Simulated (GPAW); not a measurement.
CsCaF3:

```
Cs Ca F
1.0
     4.52053    0.00000    0.00000
     0.00000    4.52053    0.00000
     0.00000    0.00000    4.52053
Cs Ca F
1 1 3
Direct
  0.00000 0.00000 0.00000
  0.50000 0.50000 0.50000
  0.50000 0.50000 0.00000
  0.50000 0.00000 0.50000
  0.00000 0.50000 0.50000
```

The cell comes from a database or a generator and needn't be the stable form of this composition.

Base run:

| Quantity | Value |
| --- | --- |
| Program | GPAW 26.7.0 |
| Functional | r2SCAN |
| Potentials or basis | GPAW PAW data sets (gpaw-data 1.2.1) |
| Cutoff | 800 eV |
| Basis | pw |
| k mesh | 6 × 6 × 6 |
| Occupations | fermi-dirac, width 0.05 eV |
| Spin | no spin polarisation |

Its results: band gap on the k mesh 8.02 eV, indirect (least direct gap 8.05 eV).

Question: The run is repeated on the same cell with these changes: functional from r2SCAN to TB-mBJ; potentials or basis from GPAW PAW data sets (gpaw-data 1.2.1) to GPAW PAW data sets for LDA (gpaw-data 1.2.1). What comes out?

Answer: Band gap on the k mesh 9.78 eV, indirect (least direct gap 9.85 eV).

Caveats: spin-orbit coupling is left out, which moves the levels of the heavy elements; a model potential gives levels but no total energy (some runs).

Wall time of the runs with 5 atoms in the input: TB-mBJ single point, 2.9 min; r2SCAN band structure, 9.2 min. They ran on one thread of Arm Neoverse V2. This isn't a like-for-like benchmark. The hosts were shared with other jobs, which can slow a run.
